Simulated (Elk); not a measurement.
Along the shortest CeAg bond

```yaml
crystal:
  lattice:
    - [3.73900, 0.00000, 0.00000]
    - [0.00000, 3.73900, 0.00000]
    - [0.00000, 0.00000, 3.81100]
  atoms:
    - { symbol: Ce, position: [0.50000, 0.50000, 0.50000] }
    - { symbol: Ag, position: [0.00000, 0.00000, 0.00000] }
```

Atom numbers follow the list: Ce1, Ag2.

The cell comes from COD entry 1509184, which wasn't checked; take it as a given geometry.

Semilocal functionals without a Hubbard term describe localised f shells poorly; where the shell is localised, the real material differs.

Runs of this kind can end on a higher state of the open shell or of the magnetic order, so this needn't be the ground state of the method.

No spin–orbit coupling, which matters for the heavy atoms here.

All numbers below come from DFT, PBE, all-electron APW+lo, Dirac cores, scalar-relativistic bands in Elk 11.2.3 with local patches.

The runs use a Γ-centred 8×8×8 k mesh, Fermi–Dirac smearing of 0.0544 eV, R·Kmax = 8 on the mean sphere radius, lmax = 10, spin-polarised from start moments Ce1 up, ending with a cell moment of 1.13 μB; no run of a second program bears this one out, and levels, gaps and moments can depend on Elk's basis and start.

The line runs from the nucleus of Ag2 to its nearest neighbour, Ce1 or a periodic image of it, 3.259 Å away.

Sphere radii: Ce 2.80, Ag 2.60 bohr.

The ELF can kink where the line crosses a sphere's surface.

Rows next to the minimum are withheld:

```
x (Å)  density (e/Å³)   ELF  spin density (μB/Å³)
0.110             642  0.36                -0.045
0.276            43.4  0.26              -0.00245
0.442            14.3  0.68              -0.00916
0.608            5.94  0.71              -0.00598
0.773            2.11  0.50              -0.00236
0.939            0.84  0.32             -7.12e-05
1.105           0.408  0.25                0.0013
2.099           0.437  0.48                0.0167
2.265           0.867  0.69                0.0331
2.430            1.68  0.66                0.0733
2.596            3.23  0.34                 0.178
2.762            10.2  0.40                 0.472
2.928            49.7  0.76                  1.22
3.093             297  0.57                  1.44
```

Q: What are the place and value of the density minimum between the two nuclei?

A: 0.16 e/Å³, about 1.66 Å from Ag2, where the ELF is 0.16.

Run time: the Elk run behind this (2 atoms in its input) took 14 min (wall time) on one thread (processor not recorded).
